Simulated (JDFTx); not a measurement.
The system is TlBr.

```xyz
2
Lattice="3.9800 0.0000 0.0000 0.0000 3.9800 0.0000 0.0000 0.0000 3.9800" Properties=species:S:1:pos:R:3 pbc="T T T"
Tl    0.0000    0.0000    0.0000
Br    1.9900    1.9900    1.9900
```

Program: JDFTx 1.7.0 (patched build). Alike in all runs: task single point; no spin polarisation; cell as given; cutoff (eV) 844.

Question: Order these runs on this cell by their pressure, lowest first.
A. level HSE06; potentials or basis PseudoDojo-SR-PBE-0.4.1-standard (Tl) + PseudoDojo-SR-PBE-0.5-standard (Br) with smoothed tails; k mesh 3 × 3 × 3; smearing fermi-dirac 0.05 eV; SCF threshold on the energy 1e-07 Ha; mesh quality coarse
B. level LDA; potentials or basis PseudoDojo-SR-LDA-0.4.1-standard with smoothed tails; k mesh 7 × 7 × 7; smearing fermi-dirac 0.05 eV; SCF threshold on the energy 1e-09 Ha; mesh quality not flagged
C. level PBEsol; potentials or basis PseudoDojo-SR-PBEsol-0.4.1-standard with smoothed tails; k mesh 7 × 7 × 7; smearing gaussian 0.05 eV; SCF threshold on the energy 1e-09 Ha; mesh quality not flagged

Answer: B (-2.8 GPa), C (-1.2 GPa), A (0.3 GPa).

Caveats: some runs use coarse meshes; this program's HSE differs a little from the usual definition (some runs); the hybrid runs on potentials with a model core (some runs); the potentials were made for another functional, which shifts forces and pressure (some runs).

Wall-clock times with 2 atoms in the input: LDA single point, 40 s on one thread of Intel Xeon Platinum 8488C (Sapphire Rapids); PBEsol single point, 46 s on one thread of Intel Xeon Platinum 8488C (Sapphire Rapids); HSE06 single point, 11 min on 2 threads of Intel Xeon 6975P-C (Granite Rapids). Launch command of the longest: `jdftx -c 2 -i TlBr.in -o TlBr.out`. Each time covers all that its run computed. The hosts were shared, so the times are rough.
